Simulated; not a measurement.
**InAs under changes of volume**

One of the cells (28.529 Å³/atom); the others are scaled copies at fixed shape and fractional positions:

```
In As
1.0
     4.31140    0.00000    0.00000
    -2.15570    3.73378    0.00000
     0.00000    0.00000    7.08879
In As
2 2
Direct
  0.33333 0.66667 0.00059
  0.66667 0.33333 0.50059
  0.33333 0.66667 0.37491
  0.66667 0.33333 0.87491
```

Measurements of this composition are mostly on another form, of space group No. 216.

* Program: an electronic-structure code
* Functional: PBEsol
* Potentials or basis: built-in PAW
* Cutoff: 420 eV (not typed: the program's choice for these potentials)
* k mesh: 7 × 7 × 4
* Occupations: fermi-dirac, width 0.05 eV
* Spin: no spin polarisation

```csv
volume (Å³/atom),energy over the lowest point (meV/atom),pressure (GPa),largest force (eV/Å)
26.817,?,?,?
27.387,3.88,1.7,0.013
27.958,0.00,0.5,0.008
28.529,0.33,-0.6,0.003
29.099,4.40,-1.6,0.002
29.670,11.80,-2.5,0.006
30.240,22.16,-3.3,0.010
```

Problem. What does the run at 26.817 Å³/atom give?

Solution. Energy over the lowest point 12.47 meV/atom; pressure 3.1 GPa; largest force 0.019 eV/Å.

Worked out: A Birch-Murnaghan fit of order 3 (a polynomial in V^(-2/3)) to the other rows has its minimum at 28.19 Å³/atom with B0 = V·E''(V) = 56 GPa and B' = 4.7 at fixed shape and positions, which overstates the stiffness. It gives 12.47 meV/atom at 26.817 Å³/atom, against the run's 12.47, and -dE/dV = 3.1 GPa, against 3.1.

Energies are extrapolated to zero smearing.

Caveats: the PAW data sets come from PBE, with cores solved anew for the run's functional, which leaves a small shift of forces and pressure.

Time and hardware: 7 timed runs behind this (PBEsol single point; inputs of 4 atoms) needed 12 to 20 s of wall time each (median 15 s), on 2 threads of Intel Xeon at 2.5 GHz (Skylake/Cascade Lake). Launch command: `dft run input.yaml --threads 2 --pin off --max-ram 5120MiB --backend cpu --events-out ev --progress --plain --runs-dir out`. The hosts were shared, so the times are rough. The program was a development build.
